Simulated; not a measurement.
LaOF: all-electron results

```yaml
crystal:
  lattice:
    - [2.02650, 1.17000, 6.74000]
    - [-2.02650, 1.17000, 6.74000]
    - [0.00000, -2.34000, 6.74000]
  atoms:
    - { symbol: La, position: [0.24216, 0.24216, 0.24216] }
    - { symbol: La, position: [0.75784, 0.75784, 0.75784] }
    - { symbol: O, position: [0.12227, 0.12227, 0.12227] }
    - { symbol: O, position: [0.87773, 0.87773, 0.87773] }
    - { symbol: F, position: [0.36998, 0.36998, 0.36998] }
    - { symbol: F, position: [0.63002, 0.63002, 0.63002] }
```

Atoms are numbered in the order listed.

The cell is COD entry 7037054, as deposited and not checked against the literature; nothing was relaxed.

Spin–orbit coupling is left out, though it moves levels of the heavy atoms by tenths of an eV or more.

Methods: DFT, PBE, all-electron LAPW, scalar-relativistic; DFT, PBE, PAW with the program's default frozen-core files, scalar-relativistic.

For LAPW: a Γ-centred 7×7×7 k mesh, Fermi–Dirac smearing of 0.02 eV, basis error target 1 meV/atom, no spin polarisation. PAW takes a cutoff of 420 eV at this cell. The runs share mesh, smearing and spin set-up. Values come from LAPW unless marked.

| Item | Value |
| --- | --- |
| Largest force | 0.157 eV/Å on La1 |
| Pressure at this cell | 1.24 GPa |
| Band gap | 4.23 eV, direct at S0 (0.343, -0.343, 0) |
| Stress xx, yy, zz (compression positive) | 1.17, 1.17, 1.37 GPa |
| Volume per atom | 107.8 bohr³ |

Question: Give the computed value. Löwdin charges (with 0.10 e of the cell spilling out of the atomic basis, so their sizes and signs hang on that basis).

Answer: La1 1.07, O3 -0.59, F5 -0.43 e.

Question: Predict this quantity. Bader charges (from the PAW run).

Answer: La1 +2.14, O3 -1.33, F5 -0.82 e.

Timing: of two timed runs behind this (inputs of 6 atoms), the shorter took 25 s of wall time and the longer 44 s, on 2 threads (processor not recorded). The program was a development build.
